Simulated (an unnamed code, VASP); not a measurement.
Given: the input of a run of VASP 6.6.1 on ZrH2.

Contents of INCAR:

```
PREC     = Accurate       # precision mode
ENCUT    = 520            # plane-wave cutoff, eV
EDIFF    = 1E-7           # SCF threshold, eV
ISMEAR   = -1             # smearing method
SIGMA    = 0.05           # smearing width, eV
LREAL    = F              # projectors in reciprocal space
LASPH    = T              # aspherical terms in the spheres
NELM     = 100            # most SCF steps
ALGO     = Normal         # electronic algorithm
ISIF     = 2              # what is computed and relaxed
LWAVE    = F              # write WAVECAR
LCHARG   = F              # write CHGCAR
GGA      = PE             # functional
NBANDS   = 14             # bands
```

Contents of KPOINTS:

```
regular mesh
0
Gamma
  10 10 10
```

The input POSCAR:

```
ZrH2
1.0
    0.0000000000      2.4251805974      2.4251805974
    2.4251805974      0.0000000000      2.4251805974
    2.4251805974      2.4251805974      0.0000000000
Zr H
1 2
Direct
    0.0000000000      0.0000000000      0.0000000000
    0.2500000000      0.2500000000      0.2500000000
    0.7500000000      0.7500000000      0.7500000000
```

Potentials or basis: VASP PAW PBE potentials, release 64 (Zr_sv, H).

The run is started by

```sh
$ cat potpaw_PBE.64/Zr_sv/POTCAR potpaw_PBE.64/H/POTCAR > POTCAR
$ mpirun -np 1 vasp_std > vasp.out
```

Question: Set up the same calculation for the unnamed code. Potentials there: unnamed-code PAW.

Answer: As run (the cutoff follows the program's own potentials):

The input input.yaml:

```yaml
crystal:
  lattice:
    - [0.0, 2.4251805974, 2.4251805974]
    - [2.4251805974, 0.0, 2.4251805974]
    - [2.4251805974, 2.4251805974, 0.0]
  atoms:
    - { symbol: Zr, position: [0.0, 0.0, 0.0] }
    - { symbol: H, position: [0.25, 0.25, 0.25] }
    - { symbol: H, position: [0.75, 0.75, 0.75] }
hamiltonian:
  xc: pbe
  pseudopotentials: { kind: paw }
kpoints:
  mp_grid: { grid: [10, 10, 10] }
scf:
  occupations: { method: fermi_dirac, width: 0.05 }
output:
  forces: true
  stress: true
  eigenvalues: true
```

Potentials or basis: unnamed-code PAW.

Command:

```console
$ dft run input.yaml --threads 2 --pin off --max-ram 5120MiB --backend cpu --events-out ev --progress --plain --runs-dir out
```

Both were run:

|  | VASP | unnamed code | unnamed code less VASP |
| --- | --- | --- | --- |
| gap on the k mesh at the Fermi level (eV) | none | none | - |
| pressure (GPa) | -3.3 | -3.3 | +0.01 |

A gap of «none» marks a metal or a gap that the smearing closes. The functional is the same, so the differences come from potentials, cutoffs and numerics.

Time and hardware:

|  | VASP | unnamed code |
| --- | --- | --- |
| wall time | not given | 0.64 s |
| run on | 1 core | 2 threads |
| processor | Intel Xeon Platinum 8488C (Sapphire Rapids) | Arm Neoverse V1 |
| launch command | `mpirun -np 1 vasp_std > vasp.out` | `dft run input.yaml --threads 2 --pin off --max-ram 5120MiB --backend cpu --events-out ev --progress --plain --runs-dir out` |

Each run was timed once on a host shared with other jobs, which can slow it. A time includes anything else that the run computed. The unnamed code was a development build. These times show the scale of the cost.
